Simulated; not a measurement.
Crystal: SrNbO3.

```xyz
5
Lattice="4.0697 0.0000 0.0000 0.0000 4.0697 0.0000 0.0000 0.0000 4.0697" Properties=species:S:1:pos:R:3 pbc="T T T"
Nb    0.0000    0.0000    0.0000
Sr    2.0348    2.0348    2.0348
O     2.0348    0.0000    0.0000
O     0.0000    0.0000    2.0348
O     0.0000    2.0348    0.0000
```

The cell comes from a database or a generator and needn't be the stable form of this composition.

Base run:

```yaml
Program: an electronic-structure code
Functional: PBEsol
Potentials_or_basis: built-in PAW
Cutoff: "420 eV (not typed: the program's choice for these potentials)"
k_mesh: 7 × 7 × 7
Occupations: fermi-dirac, width 0.05 eV
Spin: no spin polarisation
Hubbard_terms: Nb d U = 4 eV
```

Its results: band gap on the k mesh none (metal or under the smearing width); pressure -5.7 GPa.

**Question.** The run is repeated on the same cell with these changes: hubbard terms from Nb d U = 4 eV to Nb d U = 1 eV. What comes out?

**Answer.** Band gap on the k mesh none (metal or under the smearing width); pressure -6.5 GPa.

Caveats: an odd number of electrons without spin polarisation forces a metal; a magnetic or distorted state may lie lower; U without spin polarisation on a metal has little footing; the PAW data sets come from PBE, with cores solved anew for the run's functional, which leaves a small shift of forces and pressure.

Time and hardware: of two timed runs behind this (inputs of 5 atoms), the shorter took 11 s of wall time and the longer 13 s, on 2 threads of Intel Xeon at 2.5 GHz (Skylake/Cascade Lake). Launch command: `dft run input.yaml --threads 2 --pin off --max-ram 5632MiB --backend cpu --events-out ev --progress --plain --runs-dir out`. The hosts were shared, so the times are rough. The program was a development build.
